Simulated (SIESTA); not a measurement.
**NiO2 under changes of volume**

One of the cells (10.652 Å³/atom); the others are scaled copies at fixed shape and fractional positions:

```
Ni O
1.0
     2.81732    0.00000    0.00000
    -1.40866    2.43987    0.00000
     0.00000    0.00000    4.64886
Ni O
1 2
Direct
  0.00000 0.00000 0.50000
  0.33333 0.66667 0.29396
  0.66667 0.33333 0.70604
```

The cell comes from a database or a generator and needn't be the stable form of this composition.

| Quantity | Value |
| --- | --- |
| Program | SIESTA 5.4.2 |
| Functional | PBE |
| Potentials or basis | PseudoDojo 0.4 standard (PBE files) |
| Basis | DZP (energy shift 0.002 Ry) |
| Grid cutoff | 800 Ry |
| Energy shift | 0.002 Ry |
| k mesh | 11 × 11 × 6 |
| Occupations | fermi-dirac, width 0.05 eV |
| Spin | collinear spin, ferromagnetic start |
| Starting moments | [1.0, 0.0, 0.0] μB |

| volume (Å³/atom) | energy over the lowest point (meV/atom) | pressure (GPa) | gap on the mesh (eV) | largest force (eV/Å) |
| --- | --- | --- | --- | --- |
| 9.816 | 53.13 | 20.1 | 0.95 | 1.414 |
| 10.025 | ? | ? | ? | ? |
| 10.234 | 14.60 | 9.9 | 0.91 | 0.749 |
| 10.652 | 0.00 | 1.5 | 0.86 | 0.164 |
| 10.861 | 0.47 | -2.1 | 0.84 | 0.093 |
| 11.070 | 5.10 | -5.0 | 0.82 | 0.323 |

Question: What does the run at 10.025 Å³/atom give?

Answer: Energy over the lowest point 30.54 meV/atom; pressure 14.7 GPa; gap on the mesh 0.93 eV; largest force 1.070 eV/Å.

Worked out: A Birch-Murnaghan fit of order 3 (a polynomial in V^(-2/3)) to the other rows has its minimum at 10.74 Å³/atom with B0 = V·E''(V) = 184 GPa and B' = 4.3 at fixed shape and positions, which overstates the stiffness. It gives 30.53 meV/atom at 10.025 Å³/atom, against the run's 30.54, and -dE/dV = 14.7 GPa, against 14.7. A straight line through the other rows of the gap, of slope -1.1 eV per unit of ln V, gives 0.93 eV, against the run's 0.93.

Energies are extrapolated to zero smearing.

Caveats: semicore shells carry a single zeta, which can move pressures by several GPa and volumes by a few percent; an odd mesh through Γ misses points on the zone boundary, where band edges often lie; the basis of atomic orbitals isn't converged, which shifts pressures, moduli and gaps; forces of over 1 eV/Å show positions far from the minimum, so gaps and moduli don't describe the material at rest (some runs).

Time and hardware: 6 timed runs behind this (PBE single point; inputs of 3 atoms) needed 97 s to 1.9 min of wall time each (median 1.7 min), on one thread of Arm Neoverse V1. Launch command of the longest: `siesta NiO2.fdf > NiO2.out 2>&1`. The hosts were shared with other jobs, which can slow a run.
